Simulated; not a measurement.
## CaS: from supercell energies to defect levels (Co on the Ca site)

Theory: DFT PBE, scalar-relativistic, plane waves, PAW. Run with 420 eV cutoff, 2×2×2 k-mesh, shifted by half a step, Gaussian smearing of 0.01 eV, collinear spin.

Host crystal, relaxed:

```
CELL_PARAMETERS angstrom
0.00000 2.85590 2.85590
2.85590 0.00000 2.85590
2.85590 2.85590 0.00000
ATOMIC_POSITIONS crystal
Ca 0.00000 0.00000 0.00000
S 0.50000 0.50000 0.50000
```

The Co on the Ca site was set at (0.000, 0.000, 0.000) of the host cell, in a supercell of 32 sites (745 Å³), relaxed at fixed cell in each charge q. The host's Kohn–Sham gap is 2.38 eV and its static dielectric constant 12.2 (mean). For each charge: the supercell's free energy over the neutral one with q electrons exchanged at the valence band top, F(q) − F(0) + qE_v; the image-charge term; and the term that aligns the potential far from the defect with the host's.

| q | F(q) − F(0) + qE_v (eV) | image charge (eV) | alignment (eV) |
| --- | --- | --- | --- |
| +1 | -0.217 | 0.188 | -0.227 |
| 0 | 0.000 | 0.000 | 0.000 |
| -1 | 1.147 | 0.188 | 0.096 |

Add the terms and find the levels between neighbouring charges, ε(q/q′) = [A(q′) − A(q)]/(q − q′), with and without the two corrections.

A(q): -0.256 eV for +1, 0.000 eV for 0, 1.431 eV for -1.
| level | corrected (eV over E_v) | uncorrected (eV) |
| --- | --- | --- |
| (+1/0) | 0.26 | 0.22 |
| (0/-1) | 1.43 | 1.15 |

As a check, a point charge in a simple cubic cell of this volume has q²αe²/(2εL) = 0.185 q² eV (e² = 14.40 eV Å, α = 2.837, L = 9.07 Å); the shape of the real cell can change it somewhat. The term grows as q², so it pushes donor levels down and acceptor levels up. The program doubts the alignment for q = +1, -1, so levels beside it are uncertain by about that term.

Which of these charges is lowest with the Fermi level at the valence band top, at mid-gap and at the conduction band bottom?

The line A(q) + qE_F that lies lowest gives the charge: +1 at E_F = 0.00 eV, 0 at E_F = 1.19 eV, -1 at E_F = 2.38 eV. In charge +1, 0 the cell has partly filled levels, from a carrier spread over the host's bands, a defect level that the small cell broadens into a band, or a degenerate defect level that the symmetric start can't split, so the levels beside it are doubtful. Charges beyond those computed could lie lower near the band edges.

The neutral defect forms at 5.76 eV with atoms taken from and returned to the elements. What are the formation energies at those three Fermi levels, and what share of sites would hold the defect at 1200 K with E_F at mid-gap, if the host still stood at that temperature?

E_f = E_f(0) + A(q) + qE_F = 5.50, 5.76, 4.81 eV. In the dilute limit the share is exp(−E_f/k_BT) = exp(−5.759/0.1034) = 6.5×10⁻²⁵, leaving out degeneracy and vibrational entropy. Both elements stand at their elemental potentials, a limit that the host or competing compounds often put out of reach. The small cell and the narrow Kohn–Sham gap leave errors of tenths of an eV or more, which change the share by orders of magnitude.

Timing: 7 of the runs behind this needed 1.7 to 73 s of wall time each (median 45 s), on 1 to 10 threads of various AMD EPYC, Arm Neoverse and Intel Xeon processors (where recorded). Of these: PBE single point, 1.7 s on 4 threads; PBE relaxation (3 runs), 57 to 73 s each on 4 threads. Launch command of the longest: `dft run input.yaml --threads 4 --pin off --max-ram 6144MiB --backend cpu --events-out ev --progress --plain --runs-dir out`. This isn't a like-for-like benchmark. Some machines were shared, and the program was a development build.
